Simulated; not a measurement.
**What DFT gives for TlSe**

```yaml
crystal:
  lattice:
    - [-4.00450, 4.00450, 3.48072]
    - [4.00450, -4.00450, 3.48072]
    - [4.00450, 4.00450, -3.48072]
  atoms:
    - { symbol: Tl, position: [0.25000, 0.25000, 0.00000] }
    - { symbol: Tl, position: [0.75000, 0.75000, 0.00000] }
    - { symbol: Tl, position: [0.75000, 0.25000, 0.50000] }
    - { symbol: Tl, position: [0.25000, 0.75000, 0.50000] }
    - { symbol: Se, position: [0.67840, 0.17840, 0.85680] }
    - { symbol: Se, position: [0.17840, 0.32160, 0.50000] }
    - { symbol: Se, position: [0.32160, 0.82160, 0.14320] }
    - { symbol: Se, position: [0.82160, 0.67840, 0.50000] }
```

The numbers come from plane-wave PAW DFT: r2SCAN, no spin polarisation, 500 eV, 7×7×7 Γ-centred k points, fermi-dirac occupations (width 0.1 eV). Nothing was relaxed.

(1) Is there a gap, and of what kind?

(2) Is the cell too large or too small?

(3) What do density and ELF say about some of the short contacts?

(4) Give the Bader charges.

Origin: a database entry at a rescaled volume. Caveats: no spin-orbit coupling, which can shift this gap by tenths of an eV.

Results:

(1) The gap is 0.26 eV, indirect (the least direct gap found is 0.85 eV).

(2) The pressure is 2.2 GPa (compression positive), so with the atoms held at these fractions the cell would first expand.

(3) Tl–Se at 2.67 Å: least valence density 0.42 e/Å³ and ELF 0.41 there. Tl–Tl at 3.48 Å: least valence density 0.08 e/Å³ and ELF 0.07 there, a closed-shell (ionic or weak) contact. Both are smooth PAW fields, read partly inside the augmentation spheres.

(4) Bader charges in e: Tl +0.57 to +0.74, Se -0.66. In the mean Tl gives up most and Se takes most.

Cost: the run behind this (8 atoms in its input) took 2.8 min of wall time on one thread (processor not recorded). The program was a development build.
